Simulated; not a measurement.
# Density of states of Na3N

```
Na N
1.0
     4.72500    0.00000    0.00000
     0.00000    4.72500    0.00000
     0.00000    0.00000    4.72500
Na N
3 1
Direct
  0.50000 0.00000 0.00000
  0.00000 0.50000 0.00000
  0.00000 0.00000 0.50000
  0.00000 0.00000 0.00000
```

Conventional cell: a = 4.725 Å, b = 4.725 Å, c = 4.725 Å, α = 90.00°, β = 90.00°, γ = 90.00°. Na (atom 1) is surrounded by 2 N at 2.36 Å. N (atom 4) is surrounded by 6 Na at 2.36 Å.

Structure: COD 4308277, as refined from experiment and not relaxed.

Computed with DFT, PBE, all-electron LAPW, scalar-relativistic.

Sampling and basis: a Γ-centred 7×7×7 k mesh, Fermi–Dirac smearing of 0.02 eV, basis error target 1 meV/atom, no spin polarisation.

States per eV and cell, averaged over 0.4 eV, from -1.4 to 2.4 eV, with energies (bin centres) from the Fermi level; empty bins are left out. 

```json
{"E (eV)": "-1.3", "total": "2.68"}
{"E (eV)": "-0.9", "total": "3.94"}
{"E (eV)": "-0.5", "total": "4.27"}
{"E (eV)": "-0.1", "total": "4.15"}
{"E (eV)": "0.3", "total": "0.22"}
{"E (eV)": "0.7", "total": "0.47"}
{"E (eV)": "1.1", "total": "0.81"}
{"E (eV)": "1.5", "total": "2.50"}
{"E (eV)": "1.9", "total": "0.85"}
{"E (eV)": "2.3", "total": "0.60"}
```

Timing: the run behind this (4 atoms in its input) took 19 s (wall time) on one thread (processor not recorded). The program was a development build.
